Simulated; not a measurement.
**LiPt2: enthalpy against pressure**

LiPt2, Fd-3m, a = 7.348 Å. The structure is a COD entry; whether it is the stable form wasn't checked. The program: PBEsol, PAW, 420 eV, Γ-centred 8×8×8 mesh on 6 atoms, Gaussian smearing 0.10 eV; no spin polarisation. Cell and atoms are relaxed at each pressure, and no other structure is tried, so the rows at high pressure may lie past a change of phase. y is the enthalpy over the state at zero pressure; there V0 = 16.528 Å³/atom. The pressures are the targets, met within 0.07 GPa.

```
P (GPa) y (eV/atom)
   -1.0      -0.1035
    0.0       0.0000
    1.0       0.1028
    4.0       0.4075
   12.0       1.1958
   25.0            ?
   50.0       4.6074
   90.0       7.8364
```

Question: Fit y = c1 P + c2 P² + c3 P³ to the other rows, say what c1 and c2 mean, and predict the missing value.

Answer: Least squares on the rows shown. y = 0.10263 P − 0.00025579 P² + 9.2065×10⁻⁷ P³. Since dH/dP = V, c1 is V0: 0.10263 eV/GPa × 160.2 = 16.441 Å³ against 16.528; c2 = −V0/(2B0) gives B0 = 201 GPa, where a Birch–Murnaghan fit to the volumes of the same runs (not shown) gives 154 GPa: a cubic over this range folds the higher terms into c2. At P = 25.0 the fit asked for gives 2.4203 eV/atom. The run gave 2.4164 eV/atom, so the fit is 0.0039 eV/atom too high, 0.049 % of the span of the series, against an rms of 0.0006 eV/atom on the fitted rows. With a term in P⁴ added, a fit to the same known rows predicts 2.4144 eV/atom, a smaller miss on the other side.

The mesh isn't the same in all rows (8×8×8, 10×10×10). Spin–orbit coupling is left out, which can shift energies with elements as heavy as these.

Run times: 8 of the runs behind this (inputs of 6 atoms) took 13 to 37 s of wall time each (median 23 s), on one thread of Arm Neoverse V2 or Intel Xeon 6975P-C (Granite Rapids). For example: PBEsol cell relaxation, 15 s. Launch command: `dft run input.yaml --threads 1 --pin off --max-ram 2560MiB --backend cpu --events-out ev --progress --plain --runs-dir out`. The hosts were shared, so the times are rough. The program was a development build.
